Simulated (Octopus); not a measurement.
# Ga2Cu (P4/mmm) in Octopus: reference runs

How does Ga2Cu come out in PBE? The cell is run as given.

All numbers are computed with Octopus 16.4; they aren't measurements. Logs are shortened: lines on timing, memory, paths and dates and some standing lists are left out, and cuts for length are marked.

## Step 1: The structure

The structure is tetragonal, space group P4/mmm (No. 123). The conventional cell has a = 2.830 Å, b = 2.830 Å, c = 5.839 Å, α = 90.00°, β = 90.00°, γ = 90.00°. Ga (site symmetry 4mm) is surrounded by 1 Ga at 2.39 Å and 4 Cu at 2.64 Å. Cu (site symmetry 4/mmm) is surrounded by 8 Ga at 2.64 Å and 4 Cu at 2.83 Å.

## Step 2: Single point, PBE

The input, inp:

```
CalculationMode = gs
UnitsOutput = eV_Angstrom
PeriodicDimensions = 3
ExperimentalFeatures = yes
PseudopotentialSet = pseudodojo_pbe
%LatticeParameters
 1*angstrom | 1*angstrom | 1*angstrom
%
%LatticeVectors
 2.83 | 0 | 0
 0 | 2.83 | 0
 0 | 0 | 5.839
%
%ReducedCoordinates
 "Ga" | 0.5 | 0.5 | 0.705
 "Ga" | 0.5 | 0.5 | 0.295
 "Cu" | 0 | 0 | 0
%
%Spacing
 0.11320000*angstrom | 0.11320000*angstrom | 0.11228846*angstrom
%
DerivativesOrder = 8
%KPointsGrid
 9 | 9 | 5
%
KPointsUseSymmetries = yes
XCFunctional = gga_x_pbe + gga_c_pbe
SmearingFunction = fermi_dirac
Smearing = 0.05*eV
ExtraStates = 9
Eigensolver = chebyshev_filter
ConvRelDens = 3e-7
MaximumIter = 120
```

Potentials or basis: pseudodojo_pbe (PseudoDojo 0.5, PBE).

Run with:

```bash
OMP_NUM_THREADS=1 octopus > out.log
```

out.log:

```text
Running octopus

[... 17 lines left out ...]

****************************** Species *******************************
  Species 'Ga'
    type             : pseudopotential
    file             : 'Ga.upf'
    file format      : UPF2
    valence charge   : 13.0
    atomic number    :  31
    form on file     : kleinman-bylander
    lmax             : 2
    llocal           : -1
    projectors per l : 2
    total projectors : 6
    application form : kleinman-bylander
    orbitals         :  9
    bound orbitals   :  9

  Species 'Cu'
    type             : pseudopotential
    file             : 'Cu.upf'
    file format      : UPF2
    valence charge   : 19.0
    atomic number    :  29
    form on file     : kleinman-bylander
    lmax             : 2
    llocal           : -1
    projectors per l : 2
    total projectors : 6
    application form : kleinman-bylander
    orbitals         : 10
    bound orbitals   : 10

**********************************************************************

***************************** Symmetries *****************************
Space group No.  123
International: P4/mmm
Schoenflies: D4h^1
Info: The system has    16 symmorphic symmetries that can be used.
  Index                Rotation matrix                      Fractional translations
    1 :     1   0   0     0   1   0     0   0   1      0.000000    0.000000    0.000000
    2 :    -1   0   0     0  -1   0     0   0  -1      0.000000    0.000000    0.000000
    3 :     0   1   0    -1   0   0     0   0   1      0.000000    0.000000    0.000000
    4 :     0  -1   0     1   0   0     0   0  -1      0.000000    0.000000    0.000000
    5 :    -1   0   0     0  -1   0     0   0   1      0.000000    0.000000    0.000000
    6 :     1   0   0     0   1   0     0   0  -1      0.000000    0.000000    0.000000
[... 8 lines left out ...]
   15 :     0   1   0     1   0   0     0   0  -1      0.000000    0.000000    0.000000
   16 :     0  -1   0    -1   0   0     0   0   1      0.000000    0.000000    0.000000
Info: The system also has     0 nonsymmorphic symmetries (not used for electrons).
**********************************************************************

Input: [CurvMethod = curv_affine]
Input: [DerivativesStencil = stencil_star]

****************************** Lattice *******************************
  Lattice Vectors [A]
    2.830000    0.000000    0.000000
    0.000000    2.830000    0.000000
    0.000000    0.000000    5.839000
  Cell volume =            46.7640 [A^3]
  Reciprocal-Lattice Vectors [A^-1]
    2.220207    0.000000    0.000000
    0.000000    2.220207    0.000000
    0.000000    0.000000    1.076072
  Cell angles [degree]
    alpha =   90.000
    beta  =   90.000
    gamma =   90.000
**********************************************************************

Checking if the generated full k-point grid is symmetric

    45 k-points generated from parameters :
 ---------------------------------------------------
    n =    9    9    5

    s1  =  0.50  0.50  0.50

   index |      weight  |             coordinates              |
       1 |     0.002469 |    0.000000    0.000000    0.000000  |
       2 |     0.009877 |    0.111111    0.000000    0.000000  |
       3 |     0.004938 |    0.000000    0.000000    0.200000  |
       4 |     0.009877 |    0.111111    0.111111    0.000000  |
       5 |     0.019753 |    0.111111    0.000000    0.200000  |
       6 |     0.019753 |    0.111111    0.111111    0.200000  |
[... 37 lines left out ...]
      44 |     0.019753 |    0.444444    0.444444    0.200000  |
      45 |     0.019753 |    0.444444    0.444444    0.400000  |

Input: [SmearingFunction = fermi_dirac]
Input: [SymmetrizeDensity = yes]

******************************* States *******************************
Total electronic charge  =       45.000
Number of states         =       32
States block-size        =        4
[... 70 lines left out ...]
      Block       3 contains       4 states:       9 -      12
      Block       4 contains       4 states:      13 -      16
      Block       5 contains       4 states:      17 -      20
      Block       6 contains       4 states:      21 -      24
      Block       7 contains       4 states:      25 -      28
      Block       8 contains       4 states:      29 -      32
Info: Ground-state allocation done.
Info: Could not find 'restart/gs' directory for restart.
[... 18 lines left out ...]
** Warning:
**   Cannot do LCAO for all states because there are not enough atomic orbitals.
**   Required: 32. Available: 28. 4 orbitals will be randomized.

Info: Unnormalized total charge =     44.980758
Info: Renormalized total charge =     45.000000

** Warning:
**   Symmetrization discrepancy ratio (scalar) =  1.37923E-04

Info: Setting up Hamiltonian.
Info: Performing initial LCAO calculation with     28 orbitals.
Info: Getting Hamiltonian matrix elements.

Eigenvalues [eV]
 #st  Spin   Eigenvalue      Occupation
#k =       1, k = (  0.000000,  0.000000,  0.000000)
   1   --  -106.050398       2.000000
   2   --   -63.562293       2.000000
   3   --   -63.532066       2.000000
   4   --   -63.532066       2.000000
   5   --   -10.856651       2.000000
   6   --   -10.677237       2.000000
[... 20 lines left out ...]
  27   --    15.382659       0.000000
  28   --    18.847888       0.000000
#k =       2, k = (  0.111111,  0.000000,  0.000000)
   1   --  -106.006631       2.000000
   2   --   -63.558489       2.000000
   3   --   -63.528646       2.000000
   4   --   -63.407811       2.000000
   5   --   -10.455568       2.000000
   6   --   -10.118770       2.000000
[... 20 lines left out ...]
  27   --    15.640866       0.000000
  28   --    19.356636       0.000000
[... 43 further k-points ...]
Fermi energy =    14.530272 eV
Generating random wavefunctions for states       29 and above
Orthogonalizing wavefunctions.
Info: Ground-state restart information will be written to 'restart/gs'.
Info: SCF using complex wavefunctions.
Info: Starting SCF iteration.

** Warning:
**   Symmetrization discrepancy ratio (scalar) =  3.38586E-02

*********************** SCF CYCLE ITER #    1 ************************
 etot  = -9.01607102E+03 abs_ev   =  2.66E+02 rel_ev   =  3.41E-01
 ediff =        3.31E+02 abs_dens =  2.69E+00 rel_dens =  5.98E-02
Matrix vector products: 1125
Converged eigenvectors: 0

#  State  KPoint  Eigenvalue [eV]  Occupation    Error
      1       1     -106.051709    2.000000   ( 6.1E-08)
      1       3     -106.051709    2.000000   ( 3.4E-06)
      1       8     -106.051709    2.000000   ( 6.1E-06)
      1       2     -106.051578    2.000000   ( 4.5E-06)
      1       5     -106.051578    2.000000   ( 6.6E-06)
      1      11     -106.051578    2.000000   ( 1.1E-05)
      1       4     -106.051448    2.000000   ( 7.7E-06)
      1       6     -106.051448    2.000000   ( 8.3E-06)
[... 23 lines left out ...]
     32      13       22.948258    0.000000   ( 2.1E-01)
     32       7       22.967112    0.000000   ( 1.9E-01)
     32      11       22.992471    0.000000   ( 2.1E-01)
     32      14       23.377741    0.000000   ( 2.1E-01)
     32      37       23.557243    0.000000   ( 1.8E-01)
     32       9       23.760295    0.000000   ( 2.1E-01)
     32      22       24.130935    0.000000   ( 2.4E-01)
     32      35       24.159568    0.000000   ( 2.0E-01)

Density of states:

---------------------------------------------------%------------------
---------------------------------------------------%------------------
---------------------------------------------------%------------------
---------------------------------------------------%------------------
---------------------------------------------------%------------------
---------------------------------------------------%------------------
---------------------------------------------------%------%-----------
-----------------------%---------------------------%------%-----------
-----------------------%---------------------------%-----%%-----------
%----------------------%--------------------------%%--%%%%%%%%%%%%%%%-
                                                           ^

Fermi energy =     4.946168 eV

**********************************************************************

*********************** SCF CYCLE ITER #    2 ************************
 etot  = -9.50600882E+03 abs_ev   =  9.44E+01 rel_ev   =  1.08E-01
 ediff =        1.80E+01 abs_dens =  2.65E+00 rel_dens =  5.88E-02
Matrix vector products: 1125
Converged eigenvectors: 0
[... 187 lines left out ...]
*********************** SCF CYCLE ITER #   18 ************************
 etot  = -9.32167397E+03 abs_ev   =  3.48E-05 rel_ev   =  4.12E-08
 ediff =        8.29E-06 abs_dens =  2.45E-06 rel_dens =  5.45E-08
Matrix vector products: 1125
Converged eigenvectors: 12

#  State  KPoint  Eigenvalue [eV]  Occupation    Error
      1       1     -109.398942    2.000000   ( 4.0E-08)
      1       3     -109.398942    2.000000   ( 3.8E-08)
      1       8     -109.398942    2.000000   ( 3.8E-08)
      1       2     -109.398827    2.000000   ( 4.0E-08)
      1       5     -109.398827    2.000000   ( 3.9E-08)
      1      11     -109.398827    2.000000   ( 3.8E-08)
      1       4     -109.398712    2.000000   ( 3.8E-08)
      1       6     -109.398712    2.000000   ( 3.8E-08)
[... 23 lines left out ...]
     32      11       19.805122    0.000000   ( 2.3E-02)
     32      35       19.806874    0.000000   ( 3.8E-02)
     32      18       19.859662    0.000000   ( 1.9E-02)
     32      14       19.887029    0.000000   ( 1.7E-02)
     32      15       20.097855    0.000000   ( 1.7E-02)
     32       9       20.256134    0.000000   ( 2.3E-02)
     32      37       20.380089    0.000000   ( 3.0E-02)
     32      24       20.707139    0.000000   ( 9.7E-03)

Density of states:

----------------------------------------------------%-----------------
----------------------------------------------------%-----------------
----------------------------------------------------%-----------------
----------------------------------------------------%-----------------
----------------------------------------------------%-----------------
----------------------------------------------------%-----------------
----------------------------------------------------%-----%-----------
-----------------------%----------------------------%-----%-----------
-----------------------%----------------------------%-----%%----------
%----------------------%----------------------------%---%%%%%%%%%%%%%-
                                                            ^

Fermi energy =     3.788785 eV

**********************************************************************

Info: SCF converged in   18 iterations

** Warning:
**   Some of the states are not fully converged!

Info: Number of matrix-vector products:      20250
Info: Finished writing information to 'restart/gs'.

Octopus emitted 22 warnings.
```

It took 13 min on 1 thread of Arm Neoverse V1, shared host; peak memory 2.1 GiB.

Results:

```yaml
Free_energy: -9321.6804 eV
Largest_force: 0.949 eV/Å
Band_gap_on_the_k_mesh: none (metal or under the smearing width)
```

Forces on the atoms (eV/Å):
```
Ga   0.000  0.000  0.949
Ga   0.000  0.000 -0.949
Cu   0.000  0.000  0.000
```
